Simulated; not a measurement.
**A point defect in Si**

Method: DFT r2SCAN, scalar-relativistic, plane waves, PAW. (500 eV cutoff, 2×2×2 k-mesh, shifted by half a step, Gaussian smearing of 0.01 eV, collinear spin in charge +1 alone)

Host crystal, relaxed:

```cif
data_structure
_symmetry_space_group_name_H-M 'P 1'
_symmetry_Int_Tables_number 1
_cell_length_a 3.8493
_cell_length_b 3.8493
_cell_length_c 3.8493
_cell_angle_alpha 60.000
_cell_angle_beta 60.000
_cell_angle_gamma 60.000
_cell_volume 40.33
loop_
_atom_site_label
_atom_site_type_symbol
_atom_site_fract_x
_atom_site_fract_y
_atom_site_fract_z
_atom_site_occupancy
Si1 Si 0.75000 0.75000 0.75000 1
Si2 Si 0.50000 0.50000 0.50000 1
```

Supercell of 32 atoms, rows in host cell vectors: 1 -3 1; 1 1 -3; 1 1 1. Atoms relax at the host's cell from a start displaced at random by 0.06 Å near the defect, so other minima may exist. The cell is small, so energies carry finite-size errors of tenths of an eV. The host's Kohn–Sham gap is 0.77 eV. Atoms are taken from and returned to the elements' standard states. Charged cells are corrected for image charges with the computed static dielectric tensor (mean 11.7) and aligned with the host's potential at far atoms (alignment terms reach 0.73 eV; the program doubts the alignment in some charges, where it is up to 0.73 eV). No band-filling term is added, and the Fermi level counts from the host's valence band top.

With moments and this functional the run may sit in a state above the lowest one. Spin-orbit coupling is left out, which matters for the bands and energies of heavy elements.

The defect is a foreign atom on a Si site at (0.750, 0.750, 0.750) of the host cell.

| charge | E_f at the valence band top (eV) | over the neutral state (eV) | moment (μB) | largest move (Å) | atoms near the site |
| --- | --- | --- | --- | --- | --- |
| +2 | 1.31 | -0.58 | 0.00 | 0.25 | 4 Si at 2.61 Å |
| +1 | 1.40 | -0.48 | 0.50 | 0.26 | 4 Si at 2.62 Å |
| 0 | 1.89 | 0.00 | 0.00 | 0.29 | 3 Si at 2.64 Å, 1 Si at 2.65 Å |

Among the charges computed the stable one is +2 at the valence band top, changing to +1 at 0.09 eV, changing to 0 at 0.48 eV. In charge +1 the cell has partly filled bands: a level of the defect may be part filled, the carrier may sit in the host's bands, or levels may cross between the k points, so transitions that involve it are doubtful. Without the alignment that the program doubts, the level (+1/0) would lie at 0.92 eV, outside the gap, so these runs don't decide whether the defect changes charge there. Fractional moments come from partly filled bands of the small cell.

Which element is it? Judge by the nearest distance in charge 0 and covalent radii.
A. Te
B. Zn
C. H
D. B
E. Br

A. The nearest neighbour is Si at 2.64 Å, and the summed covalent radii with Si are 1.95 Å for B, 2.31 Å for Br, 1.42 Å for H, 2.49 Å for Te, 2.33 Å for Zn, so Te fits best. Bonds can miss such sums by a tenth of an ångström or more.

Cost: 4 runs of about 67 core-minutes in all, on AMD EPYC (Zen 3) (shared hosts).